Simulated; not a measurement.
## A run on Fe3Co that went wrong

Intended: Fe3Co, r2SCAN, plane waves and PAW. The input:

```yaml
crystal:
  lattice:
    - [4.023579445, 0.0, 0.0]
    - [0.0, 4.023579445, 0.0]
    - [0.0, 0.0, 2.82770517]
  atoms:
    - { symbol: Fe, position: [0.5, 0.5, 0.0], spin: 2.96 }
    - { symbol: Fe, position: [0.5, 0.0, 0.5], spin: 3.16 }
    - { symbol: Fe, position: [0.0, 0.5, 0.5], spin: 3.16 }
    - { symbol: Co, position: [0.0, 0.0, 0.0], spin: 2.11 }
basis:
  ecutwfc: 500
kpoints:
  mp_grid: { grid: [10, 10, 14] }
hamiltonian:
  xc: gga
scf:
  occupations: { method: gaussian, width: 0.1 }
output:
  forces: true
  stress: true
  eigenvalues: true
  populations: true
magnetization:
  spin_polarized: true
```

Command:

```bash
dft run input.yaml --threads 1 --pin off --max-ram 2560MiB --backend cpu --events-out ev --progress --plain --runs-dir out
```

From the log:

```text
Error: YAML parse error: error: line 16 column 7: hamiltonian.xc: unknown variant `gga`, expected one of `lda`, `lda-pw`, `pw92`, `pbe`, `pbesol`, `rpbe`, `revpbe`, `blyp`, `pbe0`, `revpbe0`, `b3lyp`, `b3lyp5`, `hse06`, `wpbeh`, `hiss`, `lc_wpbe`, `cam_b3lyp`, `hf`, `r2scan`, `r2scanh`, `r2scan0`, `r2scan50`
  --> <input>:16:7
   |
14 |   mp_grid: { grid: [10, 10, 14] }
15 | hamiltonian:
16 |   xc: gga
   |       ^ hamiltonian.xc: unknown variant `gga`, expected one of `lda`, `lda-pw`, `pw92`, `pbe`, `pbesol`, `rpbe`, `revpbe`, `blyp`, `pbe0`, `revpbe0`, `b3lyp`, `b3lyp5`, `hse06`, `wpbeh`, `hiss`, `lc_wpbe`, `cam_b3lyp`, `hf`, `r2scan`, `r2scanh`, `r2scan0`, `r2scan50`
17 | scf:
18 |   occupations: { method: gaussian, width: 0.1 }
   |
```

Question: What is wrong, and how is it cured?

Answer: The fault is a functional's name that the program doesn't know. The name isn't in the program's list. The cure is a listed name.

Fix (which also takes the starting moments of the reference run):

```diff
 crystal:
   atoms:
-    - { symbol: Fe, position: [0.5, 0.5, 0.0], spin: 2.96 }
-    - { symbol: Fe, position: [0.5, 0.0, 0.5], spin: 3.16 }
-    - { symbol: Fe, position: [0.0, 0.5, 0.5], spin: 3.16 }
-    - { symbol: Co, position: [0.0, 0.0, 0.0], spin: 2.11 }
+    - { symbol: Fe, position: [0.5, 0.5, 0.0], spin: 3.03 }
+    - { symbol: Fe, position: [0.5, 0.0, 0.5], spin: 3.2 }
+    - { symbol: Fe, position: [0.0, 0.5, 0.5], spin: 3.2 }
+    - { symbol: Co, position: [0.0, 0.0, 0.0], spin: 2.15 }
 hamiltonian:
-  xc: gga
+  xc: r2scan
```

With the mended input the run converges and gives a pressure of 0.37 GPa, no gap.

Time of the mended run: 5.8 min on 1 thread of Intel(R) Xeon(R) Processor @ 2.50GHz (Skylake/Cascade Lake), with other jobs on the host, peak memory 1 GiB.